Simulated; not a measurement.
NiO2: equation of state with PBE

The system is NiO2.

```
Ni O
1.0
     1.40213    0.80952    6.97429
    -1.40213    0.80952    6.97429
     0.00000   -1.61904    6.97429
Ni O
1 2
Direct
  0.00000 0.00000 0.00000
  0.37879 0.37879 0.37879
  0.62121 0.62121 0.62121
```

The cell comes from a database or a generator and needn't be the stable form of this composition.

| Property | Result |
| --- | --- |
| Program | unnamed code |
| Task | equation of state |
| Functional | PBE |
| Potentials or basis | built-in PAW |
| Cutoff | 420 eV |
| Density cutoff | 1680 eV |
| k mesh | 11 × 11 × 11 |
| Occupations | fermi-dirac, width 0.05 eV |
| Spin | collinear spin, ferromagnetic start |
| Starting moments | [1.0, 0.0, 0.0] μB |

```
Equilibrium volume                        : 15.94 Å³/atom
Bulk modulus at fixed shape and positions : 121 GPa
Pressure derivative of the bulk modulus   : 4.5
```

Energy against volume, from the lowest point:
```tsv
volume (Å³/atom)	energy (meV/atom)
14.882	30.00
15.199	14.05
15.516	4.27
15.832	0.00
16.149	0.69
16.466	5.79
16.782	14.88
```

All runs of the series together: 69 s on 2 threads of Arm Neoverse V2, on a shared host.

Caveat: the cell was scaled at fixed shape and fractional positions, which overstates the stiffness of a crystal with free parameters, most of all of layers and chains.
